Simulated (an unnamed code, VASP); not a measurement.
## GeSe in VASP and in the unnamed code

```xyz
8
Lattice="10.7900 0.0000 0.0000 0.0000 3.8200 0.0000 0.0000 0.0000 4.3800" Properties=species:S:1:pos:R:3 pbc="T T T"
Se    1.5969    0.9550    2.2031
Se    6.9919    0.9550    4.3669
Se    3.7981    2.8650    0.0131
Se    9.1931    2.8650    2.1769
Ge    9.4844    0.9550    0.4643
Ge    4.0894    0.9550    1.7257
Ge    6.7006    2.8650    2.6543
Ge    1.3056    2.8650    3.9157
```

Alike in both runs: task relaxation of cell and atoms; functional PBE; k mesh 3 × 7 × 6; occupations fermi-dirac, width 0.05 eV; no spin polarisation.

|  | VASP | unnamed code |
| --- | --- | --- |
| version | VASP 6.6.1 | unnamed code |
| potentials or method | VASP PAW PBE potentials, release 54 (Se, Ge) | unnamed-code PAW |
| plane-wave cutoff (eV) | 580 | 420 |
| valence electrons in the cell | 40 | 120 |

The unnamed code gave:

```
relaxed volume (Å³/atom)                                     : 24.56
relaxed cell length with the largest relative difference (Å) : 4.524
energy change over the relaxation (meV/atom)                 : -16
```

Q: Estimate VASP's values.

A: Relaxed volume (Å³/atom): 24.60; relaxed cell length with the largest relative difference (Å): 4.495; energy change over the relaxation (meV/atom): -17.

The two sets of potentials don't hold the same shells in valence.

Caveats: this functional lacks dispersion, which binds the layers, so the pressure and a relaxed spacing across them are unreliable (VASP); the plane-wave basis is chosen anew once the cell has moved, so the energies of steps on either side of that aren't comparable (unnamed code). A k mesh can miss the band edges. PBE usually gives volumes a little too large and moduli too small.

Run times:

|  | VASP | unnamed code |
| --- | --- | --- |
| wall time | not given | 38 s |
| run on | 1 core | 4 threads |
| processor | Intel Xeon Platinum 8488C (Sapphire Rapids) | Intel Xeon Platinum 8375C (Ice Lake) |
| launch command | `mpirun -np 1 vasp_std > vasp.out` | `dft run input.yaml --threads 4 --pin off --max-ram 11264MiB --backend cpu --events-out ev --progress --plain --runs-dir out` |

Each time is that of a single run on a shared host, so it is rough. The unnamed code's time covers its whole relaxation, of 7 steps. The unnamed code was a development build. These times show the scale of the cost.
